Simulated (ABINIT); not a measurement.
SiC (Moissanite 3C):

```
Si C
1.0
     0.00000    2.17900    2.17900
     2.17900    0.00000    2.17900
     2.17900    2.17900    0.00000
Si C
1 1
Cartesian
  0.0000 0.0000 0.0000
  3.2685 3.2685 3.2685
```

Base run:

| Item | Value |
| --- | --- |
| Program | ABINIT 10.8.3 (patched build) |
| Functional | LDA |
| Potentials or basis | PseudoDojo NC SR LDA v0.4.1 standard |
| Cutoff | 1007 eV |
| k mesh | 8 × 8 × 8 |
| Occupations | fermi-dirac, width 0.05 eV |
| Spin | no spin polarisation |

Its results: band gap on the k mesh 1.33 eV, indirect (least direct gap 4.53 eV); pressure -5.2 GPa.

Question: The run is repeated on the same cell with these changes: functional from LDA to PBEsol; potentials or basis from PseudoDojo NC SR LDA v0.4.1 standard to PseudoDojo NC SR PBEsol v0.4.1 standard. What comes out?

Answer: Band gap on the k mesh 1.24 eV, indirect (least direct gap 4.46 eV); pressure -0.4 GPa.

A k mesh can miss the band edges.

Wall-clock times with 2 atoms in the input: LDA single point, 9.3 s; PBEsol single point, 17 s. They ran on one thread of Intel Xeon at 2.7 GHz. Launch command: `abinit run.abi > log 2>&1`. Each time covers all that its run computed. The hosts were shared, so the times are rough.
